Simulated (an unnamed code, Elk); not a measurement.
ScB2: levels with and without spin–orbit coupling

```
Sc B
1.0
     3.15000    0.00000    0.00000
    -1.57500    2.72798    0.00000
     0.00000    0.00000    3.52000
Sc B
1 2
Direct
  0.00000 0.00000 0.00000
  0.33333 0.66667 0.50000
  0.66667 0.33333 0.50000
```

Atom numbers follow the list: Sc1, B2, B3.

The cell is COD entry 1510831, as deposited and not checked against the literature; nothing was relaxed.

Spin polarisation is left out, and whether a magnetic state lies lower isn't shown here.

Levels of theory: DFT, PBE, all-electron APW+lo, Dirac cores, scalar-relativistic bands (Elk 11.2.3 with local patches); DFT, PBE, all-electron APW+lo, Dirac cores, scalar-relativistic bands with second-variational spin-orbit coupling (Elk 11.2.3 with local patches).

The runs use a Γ-centred 11×11×8 k mesh, Fermi–Dirac smearing of 0.0816 eV, R·Kmax = 8 on the mean sphere radius, lmax = 10, no spin polarisation; the unnamed code's LAPW agrees with Elk's plain run of this crystal in finding no gap (where the two part, Elk's levels and gaps are left out).

Levels between -6 and 4 eV, each run counted from its own valence-band top where it has a gap, else its Fermi level. Scalar levels are listed once for both spins; with the coupling every spinor state is counted. Levels near the edges of the range can cross them.

(1) At H (0.333, 0.333, 0.500) the scalar-relativistic levels are -4.23, -1.57 (×2). What are they with spin–orbit coupling?

Results:

(1) -4.23 (×2), -1.58 (×2), -1.55 (×2).

Wall times with 3 atoms in the input: unnamed code, 17 s, on one thread (processor not recorded). The times give a sense of scale. The unnamed code was a development build.
